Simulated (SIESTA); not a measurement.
## TlBr under changes of volume

One of the cells (38.075 Å³/atom); the others are scaled copies at fixed shape and fractional positions:

```
Tl Br
1.0
     0.00000    3.36418    3.36418
     3.36418    0.00000    3.36418
     3.36418    3.36418    0.00000
Tl Br
1 1
Direct
  0.00000 0.00000 0.00000
  0.50000 0.50000 0.50000
```

The cell comes from a database or a generator and needn't be the stable form of this composition.

| Property | Result |
| --- | --- |
| Program | SIESTA 5.4.2 |
| Functional | PBE |
| Potentials or basis | PseudoDojo 0.4 standard (PBE files) |
| Basis | DZP (energy shift 0.002 Ry; radii capped at 9.5 bohr) |
| Grid cutoff | 500 Ry |
| Energy shift | 0.002 Ry |
| k mesh | 7 × 7 × 7 |
| Occupations | fermi-dirac, width 0.05 eV |
| Spin | no spin polarisation |

| volume (Å³/atom) | energy over the lowest point (meV/atom) | pressure (GPa) | gap on the mesh (eV) |
| --- | --- | --- | --- |
| 35.088 | 27.27 | 2.4 | 2.32 |
| 35.835 | ? | ? | ? |
| 36.582 | 10.23 | 1.3 | 2.44 |
| 38.075 | 1.72 | 0.5 | 2.54 |
| 38.821 | 0.10 | 0.2 | 2.59 |
| 39.568 | 0.00 | -0.1 | 2.64 |

Q: What does the run at 35.835 Å³/atom give?

A: Energy over the lowest point 17.55 meV/atom; pressure 1.8 GPa; gap on the mesh 2.38 eV.

Worked out: A Birch-Murnaghan fit of order 3 (a polynomial in V^(-2/3)) to the other rows has its minimum at 39.24 Å³/atom with B0 = V·E''(V) = 16.0 GPa and B' = 4.9. It gives 17.56 meV/atom at 35.835 Å³/atom, against the run's 17.55, and -dE/dV = 1.8 GPa, against 1.8. A straight line through the other rows of the gap, of slope 2.64 eV per unit of ln V (its deformation potential), gives 2.38 eV, against the run's 2.38.

Energies are extrapolated to zero smearing.

Caveats: semicore shells carry a single zeta, which can move pressures by several GPa and volumes by a few percent; spin-orbit coupling is left out, which as a rule narrows the gap of such compounds by several tenths of an eV; an odd mesh through Γ misses points on the zone boundary, where band edges often lie; the basis of atomic orbitals isn't converged, which shifts pressures, moduli and gaps.

Cost: 6 timed runs behind this (PBE single point; inputs of 2 atoms) needed 22 to 26 s of wall time each (median 24 s), on one thread of Arm Neoverse V1. Launch command of the longest: `siesta < TlBr.fdf > TlBr.out 2>&1`. The hosts were shared, so the times are rough.
